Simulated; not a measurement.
LaGe3Rh:

```
La Rh Ge
1.0
    -2.21609    2.21609    5.05065
     2.21609   -2.21609    5.05065
     2.21609    2.21609   -5.05065
La Rh Ge
1 1 3
Direct
  0.57868 0.57868 0.00000
  0.23888 0.23888 0.00000
  0.00038 0.00038 0.00000
  0.84193 0.34193 0.50000
  0.34193 0.84193 0.50000
```

The cell is a database's computed one.

Base run:

| Quantity | Value |
| --- | --- |
| Program | unnamed code |
| Functional | PBE |
| Potentials or basis | built-in PAW |
| Cutoff | 420 eV (not typed: the program's choice for these potentials) |
| k mesh | 9 × 9 × 9 |
| Occupations | gaussian, width 0.012 eV |
| Spin | no spin polarisation |

Its results: band gap on the k mesh none (metal or under the smearing width); pressure 2.0 GPa; largest force 0.073 eV/Å.

Q: The run is repeated on the same cell with these changes: functional from PBE to r2SCAN; cutoff from 420 eV (not typed: the program's choice for these potentials) to 500 eV (not typed: the program's choice for these potentials); occupations from gaussian, width 0.012 eV to fermi-dirac, width 0.05 eV. What comes out?

A: Band gap on the k mesh none (metal or under the smearing width); pressure 0.0 GPa; largest force 0.045 eV/Å.

Caveats: the magnetic or orbital state may not be the lowest (some runs); spin-orbit coupling is left out, which moves the levels of the heavy elements (some runs); the PAW data sets come from PBE, with cores solved anew for the run's functional, which leaves a small shift of forces and pressure (some runs).

Wall-clock times with 5 atoms in the input: PBE single point, 9.8 s; r2SCAN band structure, 40 s. They ran on 2 threads of Intel Xeon 6975P-C (Granite Rapids). Launch command: `dft run input.yaml --threads 2 --pin off --max-ram 5632MiB --backend cpu --events-out ev --progress --plain --runs-dir out`. This isn't a like-for-like benchmark. The hosts were shared with other jobs. The program was a development build.
